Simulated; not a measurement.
# MnI2: the effect of starting spin order

MnI2:

```
CELL_PARAMETERS angstrom
4.16000 0.00000 0.00000
-2.08000 3.60267 0.00000
0.00000 0.00000 6.82000
ATOMIC_POSITIONS crystal
I 0.66667 0.33333 0.75000
I 0.33333 0.66667 0.25000
Mn 0.00000 0.00000 0.00000
```

Alike in all runs:

```yaml
Program: an electronic-structure code
Task: single point
Functional: PBEsol
Potentials_or_basis: built-in PAW
Cutoff: "420 eV (not typed: the program's choice for these potentials)"
k_mesh: 7 × 7 × 4
Occupations: fermi-dirac, width 0.05 eV
```

```csv
starting spin order,spin,starting moments,energy over the lowest run (meV/atom),final net moment (μB),final largest site moment (μB)
spin off,no spin polarisation,-,?,?,?
fm,"collinear spin, ferromagnetic start","[0.0, 0.0, 4.0] μB",0.0,5.00,4.49
random,"collinear spin, random start","[0.0, 0.0, -2.46] μB",0.0,-5.00,4.49
"ferromagnetic start, larger moments","collinear spin, ferromagnetic start","[0.0, 0.0, 5.5] μB",0.0,5.00,4.49
```

Q: What does the run with starting spin order spin off give?

A: Energy over the lowest run 915.9 meV/atom; final net moment 0.00 μB; final largest site moment 0.00 μB.

Caveats: an odd number of electrons without spin polarisation forces a metal (some runs); a magnetic or distorted state may lie lower (some runs).

Run times: 4 timed runs behind this (PBEsol single point; inputs of 3 atoms) took 3.1 to 8.1 s of wall time each, on 2 threads of Arm Neoverse V2. Launch command: `dft run input.yaml --threads 2 --pin off --max-ram 5632MiB --backend cpu --events-out ev --progress --plain --runs-dir out`. The hosts were shared, so the times are rough. The program was a development build.
